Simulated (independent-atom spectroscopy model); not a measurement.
## Neutron scattering length density of AgBi₂S₃Cl

Material: AgBi₂S₃Cl, density 6.67 g/cm³ (from a cell in the Crystallography Open Database). Calculated from tabulated bound coherent scattering lengths (real part) and cross sections, with absorption scaled as 1/v; nuclear scattering only.

Wavelength 0.5 Å.

| Quantity | Value |
| --- | --- |
| Scattering length density | 2.51 × 10⁻⁶ Å⁻² |
| Critical q | 0.0112 Å⁻¹ |
| Absorption coefficient | 0.167 cm⁻¹ |
| Incoherent coefficient | 0.0361 cm⁻¹ |
| N × coherent cross section (no crystal structure) | 0.228 cm⁻¹ |
| 1/e length, absorption and incoherent | 49.2 mm |
| X-ray scattering length density at Cu Kα (rₑNΣf₁, Henke) | 46.9 × 10⁻⁶ Å⁻² |
